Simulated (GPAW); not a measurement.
TiCo:

```xyz
2
Lattice="2.9861 0.0000 0.0000 0.0000 2.9861 0.0000 0.0000 0.0000 2.9861" Properties=species:S:1:pos:R:3 pbc="T T T"
Co    1.4931    1.4931    1.4931
Ti    0.0000    0.0000    0.0000
```

The cell comes from a database or a generator and needn't be the stable form of this composition.

```yaml
Program: GPAW 26.7.0
Task: relaxation of cell and atoms
Functional: PBEsol
Dispersion: D3(BJ)
Potentials_or_basis: PAW data sets generated in the run's folder for this functional
Cutoff: 600 eV
Basis: pw
k_mesh: 9 × 9 × 9
Occupations: fermi-dirac, width 0.05 eV
Spin: collinear spin, ferromagnetic start
Starting_moments: "[2.0, 1.0] μB"
```

At the start: pressure -14.7 GPa; volume 13.31 Å³/atom.

Q: How do energy, volume and symmetry change on relaxing?

A: Over 4 steps the energy falls by 46.7 meV/atom and the volume is 12.23 Å³/atom (-8.2 %); space group Pm-3m (No. 221, to 0.05 Å); moment 0.54 μB per cell.

Step by step:
| step | energy change (eV) | largest force (eV/Å) | pressure (GPa) | volume (Å³) |
| --- | --- | --- | --- | --- |
| 1 | 0.0000 | 0.0000 | -14.73 | 26.63 |
| 2 | -0.0506 | 0.0000 | -10.86 | 25.94 |
| 3 | -0.0912 | 0.0000 | 1.57 | 24.26 |
| 4 | -0.0935 | 0.0000 | -0.12 | 24.45 |

Final structure:
```
Co Ti
1.0
     2.90256    0.00000    0.00000
     0.00000    2.90256    0.00000
     0.00000    0.00000    2.90256
Co Ti
1 1
Direct
  0.50000 0.50000 0.50000
  0.00000 0.00000 0.00000
```

Caveat: each step starts from the last one's moments, so a moment once lost doesn't come back; the real-space grid changes only in steps as the cell moves; pairwise dispersion overbinds metals, which lowers pressure and volume.

Run time: the PBEsol+D3(BJ) cell relaxation behind this (2 atoms in its input) took 7 min on one thread of Intel Xeon at 2.5 GHz (Skylake/Cascade Lake). The host was shared with other jobs, which can slow a run.
